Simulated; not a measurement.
Input and command of a calculation (plane waves; scalar-relativistic PAW potentials unless the input names others):

```yaml
crystal:
  lattice:
    - [2.6184763987, 0.0, 0.0]
    - [0.0, 2.6184763987, 0.0]
    - [0.0, 0.0, 2.6184763987]
  atoms:
    - { symbol: Be, position: [0.0, 0.0, 0.0] }
    - { symbol: Co, position: [0.5, 0.5, 0.5], spin: 0.47 }
basis:
  ecutwfc: 420
kpoints:
  mp_grid: { grid: [16, 16, 16] }
hamiltonian:
  xc: pbe
  hubbard: { sites: [{ species: Be, l: f, u_eff: 4.0 }] }
scf:
  occupations: { method: gaussian, width: 0.1 }
  max_iter: 60
output:
  forces: true
  eigenvalues: true
  stress: true
magnetization:
  spin_polarized: true
```

```bash
dft run input.yaml --threads 1 --pin off --max-ram 2560MiB --backend cpu --events-out ev --progress --plain --runs-dir out
```

Problem. Will this input run?

Solution. The program refuses it, because of a U on a shell that isn't there (hamiltonian.hubbard: not typed → {"sites": [{"species": "Be", "l": "f", "u_eff": 4.0}]}). Without that key it is accepted.

Abridged log:
```
Error: inconsistent input (hamiltonian.hubbard.sites[].l, hamiltonian.hubbard.sites[].shell): the file of Be doesn't list 4f, and it can't be added: PBE doesn't bind the shell 4f of the free atom, whose level lies at +1.11 eV. Type an atom or ion with it (hamiltonian.pseudopotentials.projection_atoms), take another file or name another shell
```